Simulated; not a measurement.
Geometry optimisation: input, command and trajectory.

```yaml
crystal:
  lattice:
    - [4.0476073039, 0.0, 0.0]
    - [-2.023803652, 3.5053307497, 0.0]
    - [0.0, 0.0, 6.7607028323]
  atoms:
    - { symbol: Zn, position: [0.3333333333, 0.6666666667, 0.9902500896] }
    - { symbol: Cd, position: [0.0, 0.0, 0.5175749014] }
    - { symbol: Se, position: [0.3333333333, 0.6666666667, 0.3527739141] }
    - { symbol: S, position: [0.0, 0.0, 0.8914010949] }
basis:
  ecutwfc: 420
kpoints:
  mp_grid: { grid: [12, 12, 6] }
hamiltonian:
  xc: pbe
scf:
  occupations: { method: gaussian, width: 0.02 }
output:
  forces: true
  stress: true
  eigenvalues: true
relax:
  adjacent_minimum: "off"
  f_tol: 0.01
  max_steps: 30
  cell: { stress_tol: 0.1, fix: [volume] }
```

```bash
dft run input.yaml --threads 1 --pin off --max-ram 2560MiB --backend cpu --events-out ev --progress --plain --runs-dir out
```

Method: DFT PBE, scalar-relativistic, plane waves, PAW.

The volume is held at 0.97 times that of the relaxed cell.

Of 4 frames 3 are shown, positions in Å and forces in eV/Å; the SCF threshold varies from step to step. Steps run on the plane waves of an earlier cell, with a Pulay correction in the pressure. The basis is chosen afresh for the last frame, the zero of the energies, and at times for earlier ones too; energy and pressure step there, also at an unchanged geometry.

```xyz
4
Lattice="4.0476 0.0000 0.0000 -2.0238 3.5053 0.0000 0.0000 0.0000 6.7607" Properties=species:S:1:pos:R:3:forces:R:3 pbc="T T T" step=1 free_energy_over_end_meV_per_atom=0.22 pressure_GPa=1.79
Zn    0.0000    2.3369    6.6948    0.0000    0.0000   -0.0388
Cd    0.0000    0.0000    3.4992    0.0000    0.0000    0.0615
Se    0.0000    2.3369    2.3850    0.0000    0.0000   -0.0603
S     0.0000    0.0000    6.0265    0.0000    0.0000    0.0376
4
Lattice="4.0435 0.0000 0.0000 -2.0218 3.5018 0.0000 0.0000 0.0000 6.7743" Properties=species:S:1:pos:R:3:forces:R:3 pbc="T T T" step=2 free_energy_over_end_meV_per_atom=0.01 pressure_GPa=1.69
Zn    0.0000    2.3345    6.7039    0.0000    0.0000   -0.0103
Cd    0.0000    0.0000    3.5161    0.0000    0.0000   -0.0061
Se    0.0000    2.3345    2.3802    0.0000    0.0000    0.0202
S     0.0000    0.0000    6.0427    0.0000    0.0000   -0.0038
4
Lattice="4.0421 0.0000 0.0000 -2.0210 3.5005 0.0000 0.0000 0.0000 6.7792" Properties=species:S:1:pos:R:3:forces:R:3 pbc="T T T" step=4 free_energy_over_end_meV_per_atom=0.00 pressure_GPa=1.69
Zn    0.0000    2.3337    6.7091    0.0000    0.0000   -0.0048
Cd    0.0000    0.0000    3.5189    0.0000    0.0000   -0.0024
Se    0.0000    2.3337    2.3825    0.0000    0.0000    0.0058
S     0.0000    0.0000    6.0459    0.0000    0.0000    0.0015
```

It took 3.6 min on 1 thread of Arm Neoverse N1 (shared host), peak memory 0.61 GiB.